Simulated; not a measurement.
**In2Au: the effect of functional**

Crystal: In2Au.

```
Au In
1.0
     0.00000    3.25100    3.25100
     3.25100    0.00000    3.25100
     3.25100    3.25100    0.00000
Au In
1 2
Direct
  0.00000 0.00000 0.00000
  0.75000 0.75000 0.75000
  0.25000 0.25000 0.25000
```

Alike in all runs:

| Property | Result |
| --- | --- |
| Program | unnamed code |
| Task | projected density of states |
| Potentials or basis | built-in PAW |
| k mesh | 4 × 4 × 4 |
| Occupations | fermi-dirac, width 0.05 eV |
| Spin | no spin polarisation |

```csv
functional,cutoff,pressure (GPa)
LDA,420 eV (not typed: the program's choice for these potentials),?
PBEsol,420 eV (not typed: the program's choice for these potentials),1.2
r2SCAN,500 eV (not typed: the program's choice for these potentials),2.7
HSE06,420 eV (not typed: the program's choice for these potentials),3.1
PBE0,420 eV (not typed: the program's choice for these potentials),3.0
r2SCAN0,500 eV (not typed: the program's choice for these potentials),1.4
```

Problem. What does the run with functional LDA give?

Solution. Pressure -1.2 GPa.

Caveats: all runs use coarse meshes; the PAW data sets come from PBE, with cores solved anew for the run's functional, which leaves a small shift of forces and pressure; the thresholds are loose for stress (some runs).

Time and hardware: 6 timed runs behind this (inputs of 3 atoms) took 1.5 to 28 s of wall time each (median 11 s), on 2 threads of Arm Neoverse V1. Launch command: `dft run input.yaml --threads 2 --pin off --max-ram 5632MiB --backend cpu --events-out ev --progress --plain --runs-dir out`. The hosts were shared, and the program was a development build.
